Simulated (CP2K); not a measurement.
ScCu in CP2K: the effect of functional

Crystal: ScCu.

```
Cu Sc
1.0
     3.25600    0.00000    0.00000
     0.00000    3.25600    0.00000
     0.00000    0.00000    3.25600
Cu Sc
1 1
Cartesian
  0.0000 0.0000 0.0000
  1.6280 1.6280 1.6280
```

Alike in all runs:

| Quantity | Value |
| --- | --- |
| Program | CP2K 2026.2 |
| Task | single point |
| Potentials or basis | POTENTIAL_UZH Cu GTH-PBE-q11, Sc GTH-PBE-q11; TZVP-MOLOPT-PBE-GTH basis |
| Density cutoff | 9184 eV |
| k mesh | 8 × 8 × 8 |
| Occupations | fermi-dirac, width 0.05 eV |
| Spin | no spin polarisation |

| functional | pressure (GPa) |
| --- | --- |
| LDA | -7.2 |
| PBEsol | -3.9 |
| vdW-DF-cx | -3.5 |
| AM05 | -3.8 |
| optB88-vdW | ? |
| r2SCAN | -3.8 |

**Question.** What does the run with functional optB88-vdW give?

**Answer.** Pressure -0.8 GPa.

Caveats: the potentials were made for another functional, which shifts forces and pressure; the basis of atomic orbitals isn't converged, which shifts pressures, moduli and gaps.

Runs at the PBE level aren't shown here.

Run times: 6 timed runs behind this (inputs of 2 atoms) needed 1.7 to 4.2 min of wall time each (median 1.8 min), on one thread of Arm Neoverse V2. Of these: LDA single point, 1.7 min; r2SCAN single point, 4.2 min. Each time covers all that its run computed. The hosts were shared, so the times are rough.
